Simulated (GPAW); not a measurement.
The system is In2Se3.

```
In Se
1.0
     3.97541    0.00000    0.00000
     1.98610    3.44403    0.00000
     0.01644    0.02833    9.86408
In Se
2 3
Direct
  0.66685 0.66583 0.18963
  0.33315 0.33417 0.81037
  0.66656 0.66882 0.67635
  0.33344 0.33118 0.32365
  0.00000 0.00000 0.00000
```

The cell comes from a database or a generator and needn't be the stable form of this composition.

Base run:

```yaml
Program: GPAW 26.7.0
Functional: LDA
Potentials_or_basis: the program's PAW data sets (release 1.2.1) made for this functional
Cutoff: 600 eV
Basis: pw
k_mesh: 5 × 5 × 2
Occupations: fermi-dirac, width 0.05 eV
Spin: no spin polarisation
```

Its results: band gap on the k mesh 0.39 eV, indirect (least direct gap 0.67 eV); pressure -2.8 GPa; largest force 0.183 eV/Å.

Q: The run is repeated on the same cell with these changes: cutoff from 600 eV to 450 eV; k mesh from 5 × 5 × 2 to 6 × 6 × 2. What comes out?

A: Band gap on the k mesh none (metal or under the smearing width); pressure -3.9 GPa; largest force 0.145 eV/Å.

Caveats: spin-orbit coupling is left out, which moves the levels of the heavy elements (some runs); the mesh misses the band edges, which the band path finds closer together (some runs); the cutoff is short for stress and forces, so pressures can be off by a GPa or more (some runs).

Not every run made on this cell is shown here.

Wall-clock times with 5 atoms in the input: LDA single point, 66 s on one thread of Arm Neoverse V2; LDA band structure, 4.1 min on one thread of Intel Xeon Platinum 8259CL (Skylake/Cascade Lake). Each time covers all that its run computed. The hosts were shared with other jobs, which can slow a run.
